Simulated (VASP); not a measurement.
Runs of VASP 6.6.1 on HgS. It takes space group F-43m (No. 216, cubic). The conventional cell has a = 5.852 Å, b = 5.852 Å, c = 5.852 Å, α = 90.00°, β = 90.00°, γ = 90.00°. Hg (site symmetry -43m) is surrounded by 4 S at 2.53 Å. S (site symmetry -43m) is surrounded by 4 Hg at 2.53 Å. Measurements of this composition are mostly on another form, of space group No. 152.

```tsv
share of exact exchange	gap on the mesh (eV)	pressure (GPa)
0.05	none	4.4
0.1	none	4.0
0.5	(a)	0.8
0.4	2.18	(c)
0.15	(b)	3.4
```

Alike in all rows: task single point; level PBE0(alpha); potentials or basis VASP PAW PBE potentials, release 64 (Hg, S); no spin polarisation; cell as given; k mesh 4 × 4 × 4; cutoff (eV) 520; smearing fermi-dirac 0.05 eV; the mesh is coarse, so values aren't converged.

Q: Estimate the missing entries.

A: (a) 2.90; (b) 0.47; (c) 1.5.

Caveats: all runs use coarse meshes; the PAW data sets were made with another functional, which shifts forces and pressure a little; spin-orbit coupling is left out, which moves the levels of the heavy elements (some runs).

A k mesh can miss the band edges, and the runs leave out spin-orbit coupling on Hg.

A gap of «none» marks a metal or a gap under the smearing width.

Timing: 5 timed runs behind this (PBE0(alpha) single point; inputs of 2 atoms) took 88 s to 2.4 min of wall time each (median 1.8 min), on one MPI rank of AMD EPYC 9R45 (Zen 5). Launch command: `mpirun -np 1 vasp_std > vasp.out`. The hosts were shared with other jobs.
